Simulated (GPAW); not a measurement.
CsH:

```
CELL_PARAMETERS angstrom
0.00000 3.18800 3.18800
3.18800 0.00000 3.18800
3.18800 3.18800 0.00000
ATOMIC_POSITIONS crystal
Cs 0.00000 0.00000 0.00000
H 0.50000 0.50000 0.50000
```

- Program: GPAW 26.7.0
- Task: relaxation of cell and atoms
- Functional: PBEsol
- Dispersion: D4
- Potentials or basis: PAW data sets generated in the run's folder for this functional
- Cutoff: 600 eV
- Basis: pw
- k mesh: 7 × 7 × 7
- Occupations: fermi-dirac, width 0.05 eV
- Spin: no spin polarisation

At the start: pressure -1.0 GPa; volume 32.40 Å³/atom.

**Question.** Where does the relaxation end?

**Answer.** Over 4 steps the energy falls by 11.2 meV/atom and the volume is 28.95 Å³/atom (-10.6 %); space group Fm-3m (No. 225, to 0.05 Å).

Step by step:
```tsv
step	energy change (eV)	largest force (eV/Å)	pressure (GPa)	volume (Å³)
1	0.0000	0.0000	-0.99	64.80
2	-0.0016	0.0000	-0.96	64.52
3	-0.0219	0.0000	0.13	57.18
4	-0.0223	0.0000	-0.01	57.91
```

Final structure:
```
CELL_PARAMETERS angstrom
0.00006 3.07073 3.07073
3.07073 0.00006 3.07073
3.07073 3.07073 0.00006
ATOMIC_POSITIONS crystal
Cs 0.00000 0.00000 0.00000
H 0.50000 0.50000 0.50000
```

Caveat: the real-space grid changes only in steps as the cell moves.

Time and hardware: the PBEsol+D4 cell relaxation behind this (2 atoms in its input) took 77 s of wall time on one thread of Arm Neoverse V1. The host was shared with other jobs, which can slow a run.
